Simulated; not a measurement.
# LuBi2IO4: a short molecular-dynamics run

What does LuBi2IO4 do over 40 steps of 2 fs under a Nosé-Hoover thermostat at 2000 K? The cell is a database structure of 8 atoms, taken as it stands, without a relaxation.

All numbers below are computed with an electronic-structure code (DFT PBE, plane waves, PAW, scalar-relativistic, no spin polarisation).

### Step 1. The structure to begin with

The cell holds 8 atoms (Bi2ILuO4): a = 3.850 Å, b = 3.850 Å, c = 9.490 Å, α = 90.00°, β = 90.00°, γ = 90.00°.

Coordinates:

```cif
data_structure
_symmetry_space_group_name_H-M 'P 1'
_symmetry_Int_Tables_number 1
_cell_length_a 3.8496
_cell_length_b 3.8496
_cell_length_c 9.4905
_cell_angle_alpha 90.000
_cell_angle_beta 90.000
_cell_angle_gamma 90.000
_cell_volume 140.64
loop_
_atom_site_label
_atom_site_type_symbol
_atom_site_fract_x
_atom_site_fract_y
_atom_site_fract_z
_atom_site_occupancy
Bi1 Bi 0.50000 0.50000 0.74280 1
Bi2 Bi 0.50000 0.50000 0.25720 1
I1 I 0.00000 0.00000 0.50000 1
O1 O 0.50000 0.00000 0.86000 1
O2 O 0.00000 0.50000 0.86000 1
O3 O 0.50000 0.00000 0.14000 1
O4 O 0.00000 0.50000 0.14000 1
Lu1 Lu 0.00000 0.00000 0.00000 1
```

### Step 2. Dynamics

Input file input.yaml:

```yaml
crystal:
  lattice:
    - [3.849569, 0.0, 0.0]
    - [0.0, 3.849569, 0.0]
    - [0.0, 0.0, 9.490453]
  atoms:
    - { symbol: Bi, position: [0.5, 0.5, 0.7428] }
    - { symbol: Bi, position: [0.5, 0.5, 0.2572] }
    - { symbol: I, position: [0.0, 0.0, 0.5] }
    - { symbol: O, position: [0.5, 0.0, 0.86] }
    - { symbol: O, position: [0.0, 0.5, 0.86] }
    - { symbol: O, position: [0.5, 0.0, 0.14] }
    - { symbol: O, position: [0.0, 0.5, 0.14] }
    - { symbol: Lu, position: [0.0, 0.0, 0.0] }
kpoints:
  mp_grid: { grid: [4, 4, 2] }
magnetization:
  spin_polarized: false
scf:
  occupations: { method: fermi_dirac, width: 0.05 }
hamiltonian:
  pseudopotentials: { kind: paw }
  xc: pbe
basis:
  ecutwfc: 420
md:
  timestep: 2.0
  n_steps: 40
  ensemble: nvt_nose_hoover
  temperature: 2000.0
  initial_velocities: maxwell_boltzmann
  seed: 32205
```

Command:

```console
$ dft run input.yaml --threads 2 --pin off --max-ram 2560MiB --backend cpu --events-out ev --progress --plain --runs-dir out
```

What it wrote:

```text
Warning: md: disabling space-group detection — thermal motion breaks the input geometry's symmetry, so no spatial operation reduces the k-mesh or symmetrises the density; time reversal is kept, so that k and −k are solved as one point where they differ and the mesh holds both, and exact exchange and, on two spinor components, a DFT+U term hold to it where the run has them: on two components no moment then forms, and a state that bears one, which a typed moment (crystal.atoms[].spin; refused beside efield: under a hybrid functional) reaches, can lie lower, under hf by electronvolts; crystal.symmetry.detect: false (a key that needs symmetry detection or time reversal refuses this as the deck is read) with time_reversal: false beside it drops time reversal too
Warning: RAYON_NUM_THREADS=2 ignored (pool sized by the plan → 2); use --threads N
Engine: dft, aarch64-unknown-linux-gnu
Pseudopotentials: kind: paw
Pseudopotential: Bi, paw, valence charge 15, recommended cutoff 420 eV (normal), Bi.paw
Pseudopotential: I, paw, valence charge 17, recommended cutoff 420 eV (normal), I.paw
Pseudopotential: O, paw, valence charge 6, recommended cutoff 420 eV (normal), O.paw
Pseudopotential: Lu, paw, valence charge 25, recommended cutoff 420 eV (normal), Lu.paw
Functional definition: PBE
  parameter kappa = 0.804
  parameter beta = 0.06672455060314922
  exchange = pbe_x(kappa = kappa, mu = beta*pi^2/3)
  correlation = pbe_c(beta = beta)
Crystal: 8 atoms, lattice volume = 140.641 Å³
Basis set: ecut = 420 eV, 2751 PW (Γ), exchange–correlation on 54×54×128 points (8 copies of the dense FFT grid, shifted against one another)
Bands: 58, of which v1, the nominal top of the filled ones, is band 48 counted from 1 (47 counted from 0)
Symmetry: 1 space group operations
k-points: 20 of 32 (time reversal used)
Non-local potential: Bi, projectors of the file, l = 0: 2, l = 1: 2, l = 2: 2, l = 3: 2
Non-local potential: I, projectors of the file, l = 0: 2, l = 1: 2, l = 2: 2, l = 3: 2
Non-local potential: O, projectors of the file, l = 0: 2, l = 1: 2, l = 2: 1
Non-local potential: Lu, projectors of the file, l = 0: 3, l = 1: 2, l = 2: 2, l = 3: 3
PAW form: soft (Blöchl's): semilocal exchange-correlation on the pseudo side does not see the compensation charge
PAW one-centre angular grid: Bi, 590 points (default); XC on 64 Gauss nodes
PAW one-centre angular grid: I, 590 points (default); XC on 64 Gauss nodes
PAW one-centre angular grid: O, 110 points (default); XC on 64 Gauss nodes
PAW one-centre angular grid: Lu, 590 points (default); XC on 64 Gauss nodes
Initial density: superposition of atomic densities (neutral atoms: chi_scale 0, normalization atom), corrected by the library's trained network
Initial wavefunctions: pseudopotential atomic-orbital guess
Functional: x = pbe(κ = 0.804, μ = 0.2195149727645171), c = pbe(β = 0.06672455060314922)
SCF iter   1: F=—  HF=-49313.091010 eV  |F-HF|=—  |Δ(HF+E_count)|=         —  Δρ=1.23e-3  dr2=1.01e-3  ethr=1.77e-3  ⟨swp⟩=8.0  Hψ=5101  notcnv=0  defer=11
preconditioner: auto → Resta (q_TF=auto, 2.560 Å⁻¹)  ε∞=4.1  [insulator: Δε(μ)=1.593 eV  Ē_g=16.273 eV  σ=0.050 eV  W_gap=1.00  n_scr=38 (ndim 8)  ℏωp=28.7 eV  f_vac=0.025  D(μ)=0.00/eV (n_scr^D=0)  ε∞_Penn≈4.1]
SCF iter   2: F=—  HF=-49313.088315 eV  |F-HF|=—  |Δ(HF+E_count)|=   2.69e-3  Δρ=6.69e-4  dr2=3.53e-4  ethr=1.06e-6  ⟨swp⟩=4.0  Hψ=3954  notcnv=0  defer=32
SCF iter   3: F=—  HF=-49313.088699 eV  |F-HF|=—  |Δ(HF+E_count)|=   3.84e-4  Δρ=3.03e-4  dr2=1.21e-4  ethr=3.68e-7  ⟨swp⟩=2.0  Hψ=1962  notcnv=0  defer=32
SCF iter   4: F=—  HF=-49313.088690 eV  |F-HF|=—  |Δ(HF+E_count)|=   9.19e-6  Δρ=9.38e-5  dr2=1.29e-5  ethr=1.26e-7  ⟨swp⟩=3.0  Hψ=2344  notcnv=0  defer=32
SCF iter   5: F=—  HF=-49313.088624 eV  |F-HF|=—  |Δ(HF+E_count)|=   6.63e-5  Δρ=5.78e-5  dr2=3.91e-6  ethr=1.35e-8  ⟨swp⟩=3.0  Hψ=2606  notcnv=0  defer=32
SCF iter   6: F=—  HF=-49313.088632 eV  |F-HF|=—  |Δ(HF+E_count)|=   8.05e-6  Δρ=3.85e-5  dr2=2.02e-6  ethr=4.08e-9  ⟨swp⟩=2.2  Hψ=2075  notcnv=0  defer=32
SCF iter   7: F=—  HF=-49313.088632 eV  |F-HF|=—  |Δ(HF+E_count)|=   4.45e-7  Δρ=6.63e-6  dr2=4.34e-8  ethr=2.10e-9  ⟨swp⟩=2.0  Hψ=1823  notcnv=0  defer=32
SCF iter   8: F=-49313.088633 eV  HF=-49313.088633 eV  |F-HF|=3.17e-9  |Δ(HF+E_count)|=   7.18e-8  Δρ=2.60e-6  dr2=7.02e-9  ethr=8.33e-12  ⟨swp⟩=5.2  Hψ=7255  notcnv=0
SCF 1 converged in 8 iterations: F = -49313.088633 eV  dr2 = 7.02e-9
md step     0: t =     0.00 fs  T =  2000.0 K  F+E_penalty+E_count = -49313.08863252 eV  E_kin = 1.809640 eV  conserved = -49311.27899254 eV  (8 SCF iters)
Initial density: handed on by an earlier stage of this run
Initial wavefunctions: those handed on with the density
iter 1 solved again at ethr=8.40e-6 eV; its pass at ethr=3.10e-3 eV (dr2=8.06e-3 eV) is discarded
SCF iter   1: F=—  HF=-49313.060787 eV  |F-HF|=—  |Δ(HF+E_count)|=         —  Δρ=3.61e-3  dr2=8.17e-3  ethr=8.40e-6  ⟨swp⟩=3.1  Hψ=7167  notcnv=0
preconditioner: auto → Resta (q_TF=auto, 2.560 Å⁻¹)  ε∞=4.1  [insulator: Δε(μ)=1.582 eV  Ē_g=16.274 eV  σ=0.050 eV  W_gap=1.00  n_scr=38 (ndim 8)  ℏωp=28.7 eV  f_vac=0.026  D(μ)=0.00/eV (n_scr^D=0)  ε∞_Penn≈4.1]
SCF iter   2: F=—  HF=-49313.059779 eV  |F-HF|=—  |Δ(HF+E_count)|=   1.01e-3  Δρ=1.90e-3  dr2=2.47e-3  ethr=8.40e-6  ⟨swp⟩=2.3  Hψ=1709  notcnv=0
SCF iter   3: F=—  HF=-49313.059637 eV  |F-HF|=—  |Δ(HF+E_count)|=   1.42e-4  Δρ=4.47e-4  dr2=2.06e-4  ethr=2.57e-6  ⟨swp⟩=2.2  Hψ=2196  notcnv=0  defer=1
SCF iter   4: F=—  HF=-49313.059638 eV  |F-HF|=—  |Δ(HF+E_count)|=   5.44e-7  Δρ=3.50e-4  dr2=1.45e-4  ethr=2.14e-7  ⟨swp⟩=2.4  Hψ=2229  notcnv=0
SCF iter   5: F=—  HF=-49313.059614 eV  |F-HF|=—  |Δ(HF+E_count)|=   2.37e-5  Δρ=9.16e-5  dr2=9.79e-6  ethr=1.51e-7  ⟨swp⟩=2.0  Hψ=1751  notcnv=0
SCF iter   6: F=—  HF=-49313.059575 eV  |F-HF|=—  |Δ(HF+E_count)|=   3.94e-5  Δρ=5.03e-5  dr2=3.05e-6  ethr=1.02e-8  ⟨swp⟩=2.1  Hψ=2050  notcnv=0
SCF iter   7: F=—  HF=-49313.059580 eV  |F-HF|=—  |Δ(HF+E_count)|=   5.48e-6  Δρ=1.98e-5  dr2=4.10e-7  ethr=3.17e-9  ⟨swp⟩=2.1  Hψ=1856  notcnv=0
SCF iter   8: F=—  HF=-49313.059580 eV  |F-HF|=—  |Δ(HF+E_count)|=   1.34e-8  Δρ=3.70e-6  dr2=1.45e-8  ethr=4.28e-10  ⟨swp⟩=2.2  Hψ=2111  notcnv=0
SCF iter   9: F=-49313.059580 eV  HF=-49313.059580 eV  |F-HF|=1.43e-9  |Δ(HF+E_count)|=   2.16e-8  Δρ=1.54e-6  dr2=2.88e-9  ethr=8.33e-12  ⟨swp⟩=6.2  Hψ=6115  notcnv=0
SCF 2 converged in 9 iterations: F = -49313.059580 eV  dr2 = 2.88e-9
md step     1: t =     2.00 fs  T =  1968.1 K  F+E_penalty+E_count = -49313.05958018 eV  E_kin = 1.780736 eV  conserved = -49311.27884699 eV  (9 SCF iters)
iter 1 solved again at ethr=8.06e-6 eV; its pass at ethr=3.10e-3 eV (dr2=7.73e-3 eV) is discarded
SCF iter   1: F=—  HF=-49312.978688 eV  |F-HF|=—  |Δ(HF+E_count)|=         —  Δρ=3.53e-3  dr2=7.89e-3  ethr=8.06e-6  ⟨swp⟩=3.0  Hψ=7228  notcnv=0  defer=1
preconditioner: auto → Resta (q_TF=auto, 2.560 Å⁻¹)  ε∞=4.1  [insulator: Δε(μ)=1.589 eV  Ē_g=16.275 eV  σ=0.050 eV  W_gap=1.00  n_scr=38 (ndim 8)  ℏωp=28.7 eV  f_vac=0.026  D(μ)=0.00/eV (n_scr^D=0)  ε∞_Penn≈4.1]
SCF iter   2: F=—  HF=-49312.977694 eV  |F-HF|=—  |Δ(HF+E_count)|=   9.94e-4  Δρ=1.85e-3  dr2=2.35e-3  ethr=8.06e-6  ⟨swp⟩=2.5  Hψ=1799  notcnv=0
```

### Step 3. The log goes on

The log, continued:

```text
SCF iter   3: F=—  HF=-49312.977567 eV  |F-HF|=—  |Δ(HF+E_count)|=   1.27e-4  Δρ=4.93e-4  dr2=2.59e-4  ethr=2.45e-6  ⟨swp⟩=2.4  Hψ=2199  notcnv=0
SCF iter   4: F=—  HF=-49312.977555 eV  |F-HF|=—  |Δ(HF+E_count)|=   1.18e-5  Δρ=3.46e-4  dr2=1.41e-4  ethr=2.70e-7  ⟨swp⟩=2.5  Hψ=2165  notcnv=0
SCF iter   5: F=—  HF=-49312.977530 eV  |F-HF|=—  |Δ(HF+E_count)|=   2.54e-5  Δρ=6.25e-5  dr2=4.09e-6  ethr=1.47e-7  ⟨swp⟩=2.0  Hψ=1802  notcnv=0
SCF iter   6: F=—  HF=-49312.977478 eV  |F-HF|=—  |Δ(HF+E_count)|=   5.12e-5  Δρ=4.67e-5  dr2=2.51e-6  ethr=4.26e-9  ⟨swp⟩=3.0  Hψ=2823  notcnv=0
SCF iter   7: F=—  HF=-49312.977478 eV  |F-HF|=—  |Δ(HF+E_count)|=   1.31e-7  Δρ=2.16e-5  dr2=4.82e-7  ethr=2.61e-9  ⟨swp⟩=2.0  Hψ=1715  notcnv=0
SCF iter   8: F=—  HF=-49312.977478 eV  |F-HF|=—  |Δ(HF+E_count)|=   4.63e-8  Δρ=4.03e-6  dr2=1.54e-8  ethr=5.02e-10  ⟨swp⟩=2.1  Hψ=2025  notcnv=0
SCF iter   9: F=-49312.977478 eV  HF=-49312.977478 eV  |F-HF|=4.90e-9  |Δ(HF+E_count)|=   2.10e-8  Δρ=2.35e-6  dr2=6.31e-9  ethr=8.33e-12  ⟨swp⟩=6.5  Hψ=6246  notcnv=0
SCF 3 converged in 9 iterations: F = -49312.977478 eV  dr2 = 6.31e-9
md step     2: t =     4.00 fs  T =  1877.9 K  F+E_penalty+E_count = -49312.97747822 eV  E_kin = 1.699164 eV  conserved = -49311.27834661 eV  (9 SCF iters)
[... from here on, the SCF cycles and remarks between the steps are left out ...]
md step     3: t =     6.00 fs  T =  1738.8 K  F+E_penalty+E_count = -49312.85067447 eV  E_kin = 1.573336 eV  conserved = -49311.27748176 eV  (9 SCF iters)
md step     4: t =     8.00 fs  T =  1566.5 K  F+E_penalty+E_count = -49312.69329046 eV  E_kin = 1.417387 eV  conserved = -49311.27630558 eV  (9 SCF iters)
md step     5: t =    10.00 fs  T =  1381.6 K  F+E_penalty+E_count = -49312.52419237 eV  E_kin = 1.250085 eV  conserved = -49311.27497122 eV  (7 SCF iters)
md step     6: t =    12.00 fs  T =  1207.2 K  F+E_penalty+E_count = -49312.36447132 eV  E_kin = 1.092297 eV  conserved = -49311.27373174 eV  (5 SCF iters)
md step     7: t =    14.00 fs  T =  1064.5 K  F+E_penalty+E_count = -49312.23352948 eV  E_kin = 0.963149 eV  conserved = -49311.27287218 eV  (4 SCF iters)
md step     8: t =    16.00 fs  T =   968.0 K  F+E_penalty+E_count = -49312.14479947 eV  E_kin = 0.875881 eV  conserved = -49311.27259142 eV  (4 SCF iters)
md step     9: t =    18.00 fs  T =   922.9 K  F+E_penalty+E_count = -49312.10279350 eV  E_kin = 0.835019 eV  conserved = -49311.27290350 eV  (5 SCF iters)
md step    10: t =    20.00 fs  T =   924.1 K  F+E_penalty+E_count = -49312.10287724 eV  E_kin = 0.836163 eV  conserved = -49311.27363154 eV  (9 SCF iters)
md step    11: t =    22.00 fs  T =   959.8 K  F+E_penalty+E_count = -49312.13385944 eV  E_kin = 0.868476 eV  conserved = -49311.27449952 eV  (5 SCF iters)
md step    12: t =    24.00 fs  T =  1015.3 K  F+E_penalty+E_count = -49312.18208220 eV  E_kin = 0.918627 eV  conserved = -49311.27525942 eV  (5 SCF iters)
md step    13: t =    26.00 fs  T =  1076.9 K  F+E_penalty+E_count = -49312.23518186 eV  E_kin = 0.974442 eV  conserved = -49311.27577839 eV  (4 SCF iters)
md step    14: t =    28.00 fs  T =  1135.1 K  F+E_penalty+E_count = -49312.28422442 eV  E_kin = 1.027016 eV  conserved = -49311.27605419 eV  (4 SCF iters)
md step    15: t =    30.00 fs  T =  1183.6 K  F+E_penalty+E_count = -49312.32391964 eV  E_kin = 1.070967 eV  conserved = -49311.27617515 eV  (5 SCF iters)
md step    16: t =    32.00 fs  T =  1219.4 K  F+E_penalty+E_count = -49312.35145519 eV  E_kin = 1.103341 eV  conserved = -49311.27625568 eV  (5 SCF iters)
md step    17: t =    34.00 fs  T =  1240.1 K  F+E_penalty+E_count = -49312.36490296 eV  E_kin = 1.122084 eV  conserved = -49311.27637406 eV  (4 SCF iters)
md step    18: t =    36.00 fs  T =  1243.3 K  F+E_penalty+E_count = -49312.36212098 eV  E_kin = 1.124986 eV  conserved = -49311.27653503 eV  (4 SCF iters)
md step    19: t =    38.00 fs  T =  1226.3 K  F+E_penalty+E_count = -49312.34069703 eV  E_kin = 1.109618 eV  conserved = -49311.27667081 eV  (4 SCF iters)
md step    20: t =    40.00 fs  T =  1187.3 K  F+E_penalty+E_count = -49312.29893086 eV  E_kin = 1.074281 eV  conserved = -49311.27667433 eV  (9 SCF iters)
md step    21: t =    42.00 fs  T =  1126.8 K  F+E_penalty+E_count = -49312.23738672 eV  E_kin = 1.019521 eV  conserved = -49311.27644537 eV  (4 SCF iters)
md step    22: t =    44.00 fs  T =  1049.4 K  F+E_penalty+E_count = -49312.16034932 eV  E_kin = 0.949555 eV  conserved = -49311.27592948 eV  (5 SCF iters)
md step    23: t =    46.00 fs  T =   964.9 K  F+E_penalty+E_count = -49312.07658908 eV  E_kin = 0.873045 eV  conserved = -49311.27514223 eV  (5 SCF iters)
md step    24: t =    48.00 fs  T =   887.2 K  F+E_penalty+E_count = -49311.99901441 eV  E_kin = 0.802763 eV  conserved = -49311.27418828 eV  (5 SCF iters)
md step    25: t =    50.00 fs  T =   833.2 K  F+E_penalty+E_count = -49311.94292459 eV  E_kin = 0.753873 eV  conserved = -49311.27327125 eV  (5 SCF iters)
md step    26: t =    52.00 fs  T =   818.7 K  F+E_penalty+E_count = -49311.92277481 eV  E_kin = 0.740761 eV  conserved = -49311.27266731 eV  (5 SCF iters)
md step    27: t =    54.00 fs  T =   854.2 K  F+E_penalty+E_count = -49311.94791834 eV  E_kin = 0.772867 eV  conserved = -49311.27263485 eV  (5 SCF iters)
md step    28: t =    56.00 fs  T =   940.4 K  F+E_penalty+E_count = -49312.01871746 eV  E_kin = 0.850895 eV  conserved = -49311.27327747 eV  (5 SCF iters)
md step    29: t =    58.00 fs  T =  1066.8 K  F+E_penalty+E_count = -49312.12499466 eV  E_kin = 0.965258 eV  conserved = -49311.27445617 eV  (4 SCF iters)
md step    30: t =    60.00 fs  T =  1213.4 K  F+E_penalty+E_count = -49312.24805377 eV  E_kin = 1.097932 eV  conserved = -49311.27583847 eV  (9 SCF iters)
md step    31: t =    62.00 fs  T =  1356.2 K  F+E_penalty+E_count = -49312.36558622 eV  E_kin = 1.227106 eV  conserved = -49311.27705780 eV  (5 SCF iters)
md step    32: t =    64.00 fs  T =  1472.7 K  F+E_penalty+E_count = -49312.45722343 eV  E_kin = 1.332546 eV  conserved = -49311.27786106 eV  (5 SCF iters)
md step    33: t =    66.00 fs  T =  1546.8 K  F+E_penalty+E_count = -49312.50857571 eV  E_kin = 1.399604 eV  conserved = -49311.27815879 eV  (5 SCF iters)
md step    34: t =    68.00 fs  T =  1570.5 K  F+E_penalty+E_count = -49312.51291618 eV  E_kin = 1.421025 eV  conserved = -49311.27798788 eV  (6 SCF iters)
md step    35: t =    70.00 fs  T =  1543.8 K  F+E_penalty+E_count = -49312.47093530 eV  E_kin = 1.396850 eV  conserved = -49311.27744644 eV  (5 SCF iters)
md step    36: t =    72.00 fs  T =  1473.5 K  F+E_penalty+E_count = -49312.38943442 eV  E_kin = 1.333243 eV  conserved = -49311.27665035 eV  (6 SCF iters)
md step    37: t =    74.00 fs  T =  1371.4 K  F+E_penalty+E_count = -49312.27959095 eV  E_kin = 1.240832 eV  conserved = -49311.27572262 eV  (6 SCF iters)
md step    38: t =    76.00 fs  T =  1252.0 K  F+E_penalty+E_count = -49312.15502552 eV  E_kin = 1.132810 eV  conserved = -49311.27479566 eV  (5 SCF iters)
md step    39: t =    78.00 fs  T =  1130.5 K  F+E_penalty+E_count = -49312.02970835 eV  E_kin = 1.022874 eV  conserved = -49311.27400414 eV  (5 SCF iters)
iter 1 solved again at ethr=4.34e-6 eV; its pass at ethr=3.10e-3 eV (dr2=4.16e-3 eV) is discarded
SCF iter   1: F=—  HF=-49311.916122 eV  |F-HF|=—  |Δ(HF+E_count)|=         —  Δρ=3.01e-3  dr2=4.27e-3  ethr=4.34e-6  ⟨swp⟩=3.1  Hψ=7165  notcnv=0
preconditioner: auto → Resta (q_TF=auto, 2.560 Å⁻¹)  ε∞=4.2  [insulator: Δε(μ)=1.407 eV  Ē_g=16.108 eV  σ=0.050 eV  W_gap=1.00  n_scr=38 (ndim 8)  ℏωp=28.7 eV  f_vac=0.028  D(μ)=0.00/eV (n_scr^D=0)  ε∞_Penn≈4.2]
SCF iter   2: F=—  HF=-49311.915818 eV  |F-HF|=—  |Δ(HF+E_count)|=   3.05e-4  Δρ=1.59e-3  dr2=1.42e-3  ethr=4.34e-6  ⟨swp⟩=1.0  Hψ=1160  notcnv=0
SCF iter   3: F=—  HF=-49311.915840 eV  |F-HF|=—  |Δ(HF+E_count)|=   2.22e-5  Δρ=3.69e-4  dr2=1.93e-4  ethr=1.48e-6  ⟨swp⟩=2.0  Hψ=1993  notcnv=0
SCF iter   4: F=—  HF=-49311.915816 eV  |F-HF|=—  |Δ(HF+E_count)|=   2.42e-5  Δρ=1.72e-4  dr2=3.03e-5  ethr=2.01e-7  ⟨swp⟩=2.0  Hψ=2049  notcnv=0
SCF iter   5: F=—  HF=-49311.915840 eV  |F-HF|=—  |Δ(HF+E_count)|=   2.39e-5  Δρ=6.25e-5  dr2=4.81e-6  ethr=3.16e-8  ⟨swp⟩=2.4  Hψ=2116  notcnv=0
SCF iter   6: F=—  HF=-49311.915842 eV  |F-HF|=—  |Δ(HF+E_count)|=   2.05e-6  Δρ=2.92e-5  dr2=1.02e-6  ethr=5.01e-9  ⟨swp⟩=2.4  Hψ=2087  notcnv=0
SCF iter   7: F=—  HF=-49311.915842 eV  |F-HF|=—  |Δ(HF+E_count)|=   1.77e-8  Δρ=1.58e-5  dr2=3.11e-7  ethr=1.06e-9  ⟨swp⟩=2.2  Hψ=2083  notcnv=0
SCF iter   8: F=—  HF=-49311.915842 eV  |F-HF|=—  |Δ(HF+E_count)|=   2.21e-9  Δρ=4.68e-6  dr2=3.31e-8  ethr=3.24e-10  ⟨swp⟩=2.0  Hψ=1903  notcnv=0
SCF iter   9: F=—  HF=-49311.915842 eV  |F-HF|=—  |Δ(HF+E_count)|=   1.76e-8  Δρ=2.29e-6  dr2=6.26e-9  ethr=8.33e-12  ⟨swp⟩=7.0  Hψ=6425  notcnv=0
SCF iter  10: F=-49311.915842 eV  HF=-49311.915842 eV  |F-HF|=3.49e-10  |Δ(HF+E_count)|=   2.88e-9  Δρ=6.86e-7  dr2=4.63e-10  ethr=6.52e-12  ⟨swp⟩=6.4  Hψ=5505  notcnv=0
SCF 41 converged in 10 iterations: F = -49311.915842 eV  dr2 = 4.63e-10
md step    40: t =    80.00 fs  T =  1020.2 K  F+E_penalty+E_count = -49311.91584164 eV  E_kin = 0.923132 eV  conserved = -49311.27346106 eV  (10 SCF iters)
SCF converged after 10 iterations
Free energy (F): -49311.915842 eV
Harris-Foulkes:  -49311.915842 eV  (|F-HF|=3.49e-10)
Internal energy: -49311.915842 eV  (E = F + TS)
E sigma→0 (E₀):  -49311.915842 eV
Entropy (-TS):   -0.000000 eV (-0.000 meV/atom)
Fermi energy:    11.722768 eV
--- Per-component energies (eV) ---
  E_band       = -416.197961
  E_kinetic    = 1917.957685
  E_local      = -14780.949774  (includes V_loc(G=0)·N_el)
  E_nonlocal   = 1807.829936
  E_hartree    = 6239.153469
  E_xc         = -948.834817
  E_vxc        = -1058.333262  (∫ρ·V_xc dr)
  E_paw        = -34150.570742  (= ΣΔE_a)
  E_vpaw       = -781.017787  (= ΣTr[D̂ρ^β])
  E_aug_tail   = 0.008790  (compensation charges beyond the density's cutoff)
  E_ewald      = -9396.510389
  E_smearing   = -0.000000  (= −TS)
  E_closure    = 0.000000  (closes the sum)
  Σ components = -49311.915842   (vs F -49311.915842, Δ=0.00e0)
--- Forces (eV/Å), atoms counted from 1 ---
  atom   1  Bi     0.26919495     0.03416273     0.85876913
  atom   2  Bi     0.07256827     1.71323487    -0.14913697
  atom   3  I      0.80648514     0.16250731    -0.08019530
  atom   4  O      1.97939857    -0.72543656    -0.17891486
  atom   5  O     -2.70568642     0.03554843     0.04737328
  atom   6  O      0.89934711    -0.34339968     0.11650393
  atom   7  O     -1.16863498    -0.33765530     1.05449000
  atom   8  Lu    -0.15266419    -0.53895769    -1.66890011
  max |Σ_I F_I| component: 1.09e-5 eV/Å
--- MD trajectory: 40 steps, t = 0.0 → 80.0 fs ---
  final state: T = 1020.2 K   F+E_penalty+E_count = -49311.91584164 eV   E_kin = 0.923132 eV
  conserved energy: peak-to-peak 6.401e-3 eV (8.001e-4 eV/atom) over 80.0 fs
```

Run time: 7.9 min. Hardware: 2 threads of Arm Neoverse N1, shared host; peak memory 0.73 GiB.

(Part 1 of 2 ends here.)
